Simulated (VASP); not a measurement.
Write the native input for VASP 6.6.1 that does the following.

| Quantity | Value |
| --- | --- |
| Task | single point |
| Functional | PBEsol |
| Potentials or basis | VASP PAW PBE potentials, release 64 (W_sv, O) |
| Cutoff | 520 eV |
| k mesh | 7 × 7 × 7 |
| Occupations | fermi-dirac, width 0.05 eV |
| Spin | no spin polarisation |
| Ladder | free |
| Further INCAR settings | ALGO = Normal; EDIFF = 1e-07; NBANDS = 24 |

The structure of WO3 lies in POSCAR:

```
WO3
1.0
    3.8062047500      0.0000000000      0.0000000000
    0.0000000000      3.8062047500      0.0000000000
    0.0000000000      0.0000000000      3.8062047500
W O
1 3
Direct
    0.0000000000      0.0000000000      0.0000000000
    0.5000000000      0.0000000000      0.0000000000
    0.0000000000      0.5000000000      0.0000000000
    0.0000000000      0.0000000000      0.5000000000
```

The cell comes from a database or a generator and needn't be the stable form of this composition.

These files were run (other wordings do the same):

INCAR

```
  ALGO = Normal
  EDIFF = 1E-7
  ENCUT = 520
  GGA = PS
  ISIF = 2
  ISMEAR = -1
  LASPH = T
  LCHARG = F
  LREAL = F
  LWAVE = F
  NBANDS = 24
  NELM = 80
  PREC = Accurate
  SIGMA = 0.05
```

KPOINTS

```
k-points
0
Gamma
  7 7 7
```

Potentials or basis: VASP PAW PBE potentials, release 64 (W_sv, O).

Command:

```sh
$ cat potpaw_PBE.64/W_sv/POTCAR potpaw_PBE.64/O/POTCAR > POTCAR
$ mpirun -np 1 vasp_std > vasp.out
```

It gave:

```yaml
Pressure: 0.4 GPa
Band_gap_on_the_k_mesh: 0.61 eV, indirect (least direct gap 1.62 eV)
```

Caveat: the PAW data sets were made with another functional, which shifts forces and pressure a little; spin-orbit coupling is left out, which moves the levels of the heavy elements; an odd mesh through Γ misses points on the zone boundary, where band edges often lie.

Run time: 13 s on 1 thread of Intel(R) Xeon(R) Platinum 8488C (Sapphire Rapids), on a shared host, peak memory 0.16 GiB.
